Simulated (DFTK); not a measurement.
# K2Se (Fm-3m) in DFTK: reference runs

How does K2Se come out in PBEsol? The cell is run as given.

All numbers are computed with DFTK 0.8.2; they aren't measurements. Logs are shortened: lines on timing, memory, paths and dates and some standing lists are left out, and cuts for length are marked.

## Step 1: The crystal as given

It takes space group Fm-3m (No. 225, cubic). Conventional cell: a = 7.676 Å, b = 7.676 Å, c = 7.676 Å, α = 90.00°, β = 90.00°, γ = 90.00°. Se (site symmetry m-3m) has 8 K at 3.32 Å as nearest neighbours. K (site symmetry -43m) has 4 Se at 3.32 Å as nearest neighbours.

## Step 2: Single point, PBEsol

The input, run.jl:

```julia
using DFTK
using PseudoPotentialData
using Unitful, UnitfulAtomic
using LinearAlgebra, Printf
include("save.jl")
disable_threading()

# lattice vectors are the columns
lattice = austrip(1u"Å") * [           0.0          3.838          3.838;
                    3.838            0.0          3.838;
                    3.838          3.838            0.0]
symbols   = [:Se, :K, :K]
positions = [[0.0, 0.0, 0.0],
             [0.75, 0.75, 0.75],
             [0.25, 0.25, 0.25]]
pseudopotentials = PseudoFamily("dojo.nc.sr.pbesol.v0_4_1.standard.upf")
elements = Dict(s => ElementPsp(s, pseudopotentials) for s in unique(symbols))
atoms    = [elements[s] for s in symbols]

build_model(lattice, positions; symmetries=true) =
    model_DFT(lattice, atoms, positions;
              functionals=PBEsol(),
              temperature=austrip(0.05u"eV"),
              smearing=Smearing.FermiDirac(),
              symmetries)
Ecut  = 43.0  # hartree
kgrid = [6, 6, 6]
tol   = 1e-6
to_GPa = ustrip(uconvert(u"GPa", 1u"hartree/bohr^3"))

model = build_model(lattice, positions)
basis = PlaneWaveBasis(model; Ecut, kgrid)
display(basis)
scfres = self_consistent_field(basis;
                               tol,
                               nbandsalg=AdaptiveBands(model; n_bands_converge=22))
display(scfres.energies)
@printf "Fermi level: %.6f eV\n" ustrip(auconvert(u"eV", something(scfres.εF, NaN)))
forces = compute_forces_cart(scfres)
println("Forces (eV/Å)")
for (s, f) in zip(symbols, forces)
    @printf "%-3s %12.6f %12.6f %12.6f\n" s ustrip.(auconvert.(u"eV/Å", f))...
end
stress = compute_stresses_cart(scfres)
println("Stress (GPa)")
display(round.(stress * to_GPa; digits=4))
println("Levels at the first k-point (eV): ", round.(ustrip.(auconvert.(u"eV", scfres.eigenvalues[1][1:scfres.n_bands_converge])); digits=4))
save_scf!(scfres; forces, stress)
```

Potentials or basis: dojo.nc.sr.pbesol.v0_4_1.standard.upf (PBEsol).

Launch:

```sh
$ julia --threads=1 run.jl  # save.jl only writes the numbers to a file and isn't shown; printed stress counts tension as positive; times include loading and compiling
```

What it wrote:

```text
PlaneWaveBasis discretization:

    Ecut                 : 43.0 Ha
    fft_size             : (64, 64, 64), 262144 total points
    kgrid                : MonkhorstPack([6, 6, 6])
    num.   red. kpoints  : 216
    num. irred. kpoints  : 16

    Discretized Model(gga_x_pbe_sol+gga_c_pbe_sol, 3D):
        lattice (in Bohr)    : [0         , 7.25277   , 7.25277   ]
                               [7.25277   , 0         , 7.25277   ]
                               [7.25277   , 7.25277   , 0         ]
        unit cell volume     : 763.03 Bohr³

        atoms                : K₂Se
        pseudopot. family    : PseudoFamily("dojo.nc.sr.pbesol.v0_4_1.standard.upf")

        num. electrons       : 34
        spin polarization    : none
        temperature          : 0.0018375 Ha
        smearing             : DFTK.Smearing.FermiDirac()

        terms                : Kinetic()
                               AtomicLocal()
                               AtomicNonlocal()
                               Ewald(nothing)
                               PspCorrection()
                               Hartree()
                               Xc(gga_x_pbe_sol, gga_c_pbe_sol)
                               Entropy()
n     Energy            log10(ΔE)   log10(Δρ)   Diag   Δtime
---   ---------------   ---------   ---------   ----   ------
  1   -181.2073452690                   -0.84    7.6    23.2s
  2   -181.2215044898       -1.85       -1.35    2.5    9.68s
  3   -181.2230121530       -2.82       -1.64    4.7    13.9s
  4   -181.2230622318       -4.30       -2.21    1.0    8.14s
  5   -181.2230836735       -4.67       -2.85    4.3    13.3s
  6   -181.2230868631       -5.50       -3.57    5.7    12.2s
  7   -181.2230871904       -6.49       -3.83    4.9    13.3s
  8   -181.2230872156       -7.60       -4.31    4.4    10.0s
  9   -181.2230872263       -7.97       -4.76    5.8    11.4s
 10   -181.2230872272       -9.05       -5.23    5.4    12.3s
 11   -181.2230872272      -10.56       -5.59    4.4    12.3s
 12   -181.2230872272      -11.34       -6.48    3.5    9.05s
Energy breakdown (in Ha):
    Kinetic             98.9035955
    AtomicLocal         -175.0759457
    AtomicNonlocal      -43.9894574
    Ewald               -88.0672003
    PspCorrection       2.0420907
    Hartree             61.6383336
    Xc                  -36.6745036
    Entropy             -0.0000000

    total               -181.223087227206
Fermi level: 2.274128 eV
Forces (eV/Å)
Se     -0.000000     0.000000    -0.000000
K       0.000000     0.000000     0.000000
K      -0.000000    -0.000000    -0.000000
Stress (GPa)
3×3 StaticArraysCore.SMatrix{3, 3, Float64, 9} with indices SOneTo(3)×SOneTo(3):
  0.4307  -0.0      0.0
 -0.0      0.4307  -0.0
  0.0     -0.0      0.4307
Levels at the first k-point (eV): [-43.6762, -43.6762, -43.6762, -43.6737, -43.6737, -27.9085, -27.8525, -11.5519, -11.5519, -11.5519, -11.3695, -11.3695, -11.3695, -8.7926, 1.1089, 1.1089, 1.1089, 3.3032, 6.5317, 6.5317, 8.552, 8.552]
```

Run time: 4.5 min. Hardware: 1 thread of Intel Xeon Platinum 8488C (Sapphire Rapids), shared host; peak memory 2.3 GiB.

What came out:

```yaml
Free_energy: -4931.3314 eV
Pressure: -0.4 GPa
Band_gap_on_the_k_mesh: 2.06 eV, indirect (least direct gap 2.19 eV)
```
